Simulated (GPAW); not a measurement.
Here is a GPAW 26.7.0 calculation.

File run.py:

```python
from ase.dft.bandgap import bandgap
from ase.io import read, write
from ase.units import GPa
from gpaw import GPAW, PW

atoms = read('POSCAR')
atoms.set_initial_magnetic_moments([1.0, 1.0])

calc = GPAW(mode=PW(600),
            xc='RPBE',
            kpts={'size': (9, 9, 9), 'gamma': True},
            occupations={'name': 'fermi-dirac', 'width': 0.05},
            nbands=27,
            convergence={'density': 1e-05, 'energy': 1e-05},
            maxiter=150,
            txt='gpaw.txt')
atoms.calc = calc
energy = atoms.get_potential_energy()
forces = atoms.get_forces()
stress = atoms.get_stress()
calc.write('gs.gpw')
write('result.traj', atoms)
print(f'Energy: {energy:.6f} eV')
print('Forces (eV/A):')
print(forces.round(4))
print('Stress (GPa):', (stress / GPa).round(3))
print('Moments:', calc.get_magnetic_moments().round(3))
print('Fermi level:', round(calc.get_fermi_level(), 4), 'eV')
print(f'Gap: {bandgap(calc)[0]:.4f} eV, direct: {bandgap(calc, direct=True)[0]:.4f} eV')

path = atoms.cell.bandpath('GXMGRX,MR', npoints=60, eps=1e-4)
bs_calc = calc.fixed_density(kpts=path, symmetry='off', nbands=38,
                             convergence={'bands': 'CBM+6.0', 'eigenstates': 1e-6}, txt='bands.txt')
bs = bs_calc.band_structure()
bs.write('bs.json')
print(f'Gap on the path: {bandgap(bs_calc)[0]:.4f} eV')
```

The input POSCAR:

```
TiNi
1.0
    2.9880661300      0.0000000000      0.0000000000
    0.0000000000      2.9880661300      0.0000000000
    0.0000000000      0.0000000000      2.9880661300
Ni Ti
1 1
Direct
    0.0000000000      0.0000000000      0.0000000000
    0.5000000000      0.5000000000      0.5000000000
```

Potentials or basis: the program's PAW data sets (release 1.2.1) made for this functional, pw.

Launch:

```console
$ OMP_NUM_THREADS=1 python run.py
```

Question: Estimate the band gap along the path.

Answer: None (metal or under the smearing width).

Question: What does it give for the net moment?

Answer: 0.00 μB per cell.

Question: Estimate the pressure.

Answer: 8.5 GPa.

Levels at the corners of the path, in eV from the Fermi level:
Spin up:
```tsv
point	band 10	band 11	band 12	band 13	band 14	band 15	band 16	band 17	band 18	band 19
Γ	-3.95	-2.02	-2.02	-2.02	0.46	0.46	2.60	2.60	2.60	8.61
X	-2.82	-2.13	-2.13	-1.71	-0.75	-0.63	0.61	0.61	2.22	3.81
M	-2.79	-2.79	-1.31	-0.75	0.37	0.37	0.94	2.32	2.32	3.07
Γ	-3.95	-2.02	-2.02	-2.02	0.46	0.46	2.60	2.60	2.60	8.61
R	-2.87	-2.21	-2.21	-2.21	-1.29	-1.29	3.14	3.14	6.18	8.02
X	-2.82	-2.13	-2.13	-1.71	-0.75	-0.63	0.61	0.61	2.22	3.81
M	-2.79	-2.79	-1.31	-0.75	0.37	0.37	0.94	2.32	2.32	3.07
R	-2.87	-2.21	-2.21	-2.21	-1.29	-1.29	3.14	3.14	6.18	8.02
```
Spin down:
```csv
point,band 11,band 12,band 13,band 14,band 15,band 16,band 17,band 18
Γ,-2.02,-2.02,-2.02,0.46,0.46,2.60,2.60,2.60
X,-2.13,-2.13,-1.71,-0.75,-0.63,0.61,0.61,2.22
M,-2.79,-1.31,-0.75,0.37,0.37,0.94,2.32,2.32
Γ,-2.02,-2.02,-2.02,0.46,0.46,2.60,2.60,2.60
R,-2.21,-2.21,-2.21,-1.29,-1.29,3.14,3.14,6.18
X,-2.13,-2.13,-1.71,-0.75,-0.63,0.61,0.61,2.22
M,-2.79,-1.31,-0.75,0.37,0.37,0.94,2.32,2.32
R,-2.21,-2.21,-2.21,-1.29,-1.29,3.14,3.14,6.18
```

Caveat: the stock nickel data set gives pressures a few GPa off other programs.

Time and hardware: the RPBE band structure behind this (2 atoms in its input) took 93 s of wall time on one thread of Arm Neoverse V1. The host was shared with other jobs, which can slow a run.
